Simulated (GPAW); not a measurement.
Runs of GPAW 26.7.0 on CdSe. Symmetry: F-43m, No. 216, cubic system. The conventional cell has a = 6.141 Å, b = 6.141 Å, c = 6.141 Å, α = 90.00°, β = 90.00°, γ = 90.00°. Cd (site symmetry -43m) has 4 Se at 2.66 Å as nearest neighbours. Se (site symmetry -43m) has 4 Cd at 2.66 Å as nearest neighbours. Measurements of this composition are mostly on another form, of space group No. 186.

```tsv
task	level	potentials or basis	cell	k mesh	cutoff (eV)	maxiter	optimizer	fmax	max steps	convergence	mesh quality	gap on the mesh (eV)	pressure (GPa)	relaxed volume (Å³/atom)
relaxation of cell and atoms	revPBE	the program's PAW data sets (release 1.2.1) made for this functional, pw	relaxed	8 × 8 × 8	600	150	FIRE	0.01 eV/Å	60	density=1e-05 forces=0.0001	not flagged	0.56	0.0	30.56
relaxation of cell and atoms	RPBE+D4	the program's PAW data sets (release 1.2.1) made for this functional, pw	relaxed	8 × 8 × 8	600	150	BFGS	0.05 eV/Å	40	density=1e-05 forces=0.0001	not flagged	(a)	0.0	28.43
band structure	LDA	the program's PAW data sets (release 1.2.1) made for this functional, pw	as given	8 × 8 × 8	600	150	-	-	-	-	not flagged	(b)	-3.4	-
relaxation of cell and atoms	PBEsol	PAW data sets generated in the run's folder for this functional, pw	relaxed	8 × 8 × 8	600	150	FIRE	0.01 eV/Å	100	density=1e-05 forces=0.0001	not flagged	0.48	0.1	27.99
band structure	BLYP	PAW data sets generated in the run's folder for this functional, pw	as given	8 × 8 × 8	600	150	-	-	-	-	not flagged	(c)	3.8	-
single point	PBE0-1/3	GPAW PAW data sets (gpaw-data 1.2.1), pw	as given	3 × 3 × 3	450	60	-	-	-	-	coarse	2.78	-	-
band structure	RPBE	the program's PAW data sets (release 1.2.1) made for this functional, pw	as given	8 × 8 × 8	600	150	-	-	-	-	not flagged	0.72	(d)	-
```

Alike in all rows: no spin polarisation; smearing fermi-dirac 0.05 eV.

Question: Estimate the missing entries.

Answer: (a) 0.76; (b) 0.27; (c) 0.47; (d) 3.0.

Caveats: some runs use coarse meshes; the real-space grid changes only in steps as the cell moves (some runs); exact exchange converges slowly with the k mesh, and this mesh is small (some runs); the PAW data sets were made with another functional, which shifts forces and pressure a little (some runs).

A k mesh can miss the band edges, and the runs leave out spin-orbit coupling on Cd, Se.

Runs at the PBE level aren't shown here.

Wall-clock times with 2 atoms in the input: LDA band structure, 54 s; BLYP band structure, 58 s; RPBE band structure, 64 s; RPBE+D4 cell relaxation, 91 s; revPBE cell relaxation, 1.8 min; PBEsol cell relaxation, 2.2 min; PBE0-1/3 single point, 9.2 min. They ran on one thread of Arm Neoverse V1 or Arm Neoverse V2. Each time covers all that its run computed. The hosts were shared with other jobs.
